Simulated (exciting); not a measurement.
Wanted: an ASE script for an exciting sodium run.

- Task: optical spectrum
- Functional: AM05
- Potentials or basis: all-electron LAPW+lo, shipped species files, valence relativity iora*
- rgkmax: 8
- k mesh: 4 × 4 × 4, shifted
- Occupations: gaussian, width 0.01 eV
- Spin: no spin polarisation
- outputlevel: low
- Top of the spectrum (Ha): 0.5 Ha
- Broadening (Ha): 0.01 Ha
- Scissor shift (eV): 0.5 eV
- gmaxvr (cutoff of density and potential): 14 1/bohr
- lmaxapw (and lmaxmat): 10
- lmaxvr: 8
- nempty: 32
- Valence relativity: iora*
- epsengy: 1e-05 Ha
- epspot: 1e-05 Ha
- maxscl: 60
- Muffin-tin radii: Au 2.3, Cd 2.3 bohr

The structure of CdAu lies in CdAu.cif:

```cif
data_CdAu
_cell_length_a 3.39444345
_cell_length_b 3.25516158
_cell_length_c 3.31452363
_cell_angle_alpha 89.88938448
_cell_angle_beta 91.25527530
_cell_angle_gamma 91.91860593
_space_group_name_H-M_alt 'P1'
_space_group_name_Hall 'P 1'
_space_group_IT_number 1
loop_
_space_group_symop_operation_xyz
'x,y,z'
loop_
_atom_site_label
_atom_site_type_symbol
_atom_site_symmetry_multiplicity
_atom_site_Wyckoff_symbol
_atom_site_fract_x
_atom_site_fract_y
_atom_site_fract_z
_atom_site_occupancy
Au1 Au 1 a 0.0000000000 0.0000000000 0.0000000000 1
Cd1 Cd 1 a 0.5000000000 0.5000000000 0.5000000000 1
```

The cell isn't the ideal one: cell strained at random at fixed volume.

The input as run:

run_exciting.py

```python
import subprocess
import xml.etree.ElementTree as ET
from ase.io import read
from ase.units import Bohr

atoms = read("CdAu.cif")
rmt = {'Au': 2.3, 'Cd': 2.3}  # bohr
tasks = """
<groundstate do="fromscratch" ngridk="4 4 4" rgkmax="8" gmaxvr="14" lmaxapw="10" lmaxmat="10" lmaxvr="8" stype="Gaussian" swidth="0.00036749" nempty="32" ValenceRelativity="iora*" epsengy="1e-05" epspot="1e-05" maxscl="60" outputlevel="low" vkloff="0.5 0.5 0.5">
  <libxc exchange="XC_GGA_X_AM05" correlation="XC_GGA_C_AM05"/>
</groundstate>
<properties>
  <momentummatrix/>
  <dielmat intraband="false" scissor="0.018375" wmax="0.5" wgrid="200" swidth="0.01" tevout="true">
    <epscomp>1 1</epscomp>
    <epscomp>2 2</epscomp>
    <epscomp>3 3</epscomp>
  </dielmat>
</properties>
"""

root = ET.Element("input")
ET.SubElement(root, "title").text = "CdAu"
structure = ET.SubElement(root, "structure", speciespath="./", tshift="false")
crystal = ET.SubElement(structure, "crystal", scale="1.0")
for vector in atoms.cell / Bohr:
    ET.SubElement(crystal, "basevect").text = " ".join(f"{x:.12f}" for x in vector)
symbols = atoms.get_chemical_symbols()
for element in dict.fromkeys(symbols):
    species = ET.SubElement(structure, "species", speciesfile=element + ".xml", rmt=str(rmt[element]))
    for symbol, position in zip(symbols, atoms.get_scaled_positions(wrap=False)):
        if symbol == element:
            ET.SubElement(species, "atom", coord=" ".join(f"{x:.12f}" for x in position))
root.extend(ET.fromstring("<tasks>" + tasks + "</tasks>"))
ET.indent(root)
ET.ElementTree(root).write("input.xml")
subprocess.run(["exciting_smp"], check=True)
```

Potentials or basis: all-electron LAPW+lo, shipped species files, valence relativity iora*.

Launch:

```console
$ OMP_NUM_THREADS=1 python run_exciting.py
```

It took 2.4 min on 1 thread of Arm Neoverse V1 (shared host), peak memory 0.44 GiB.
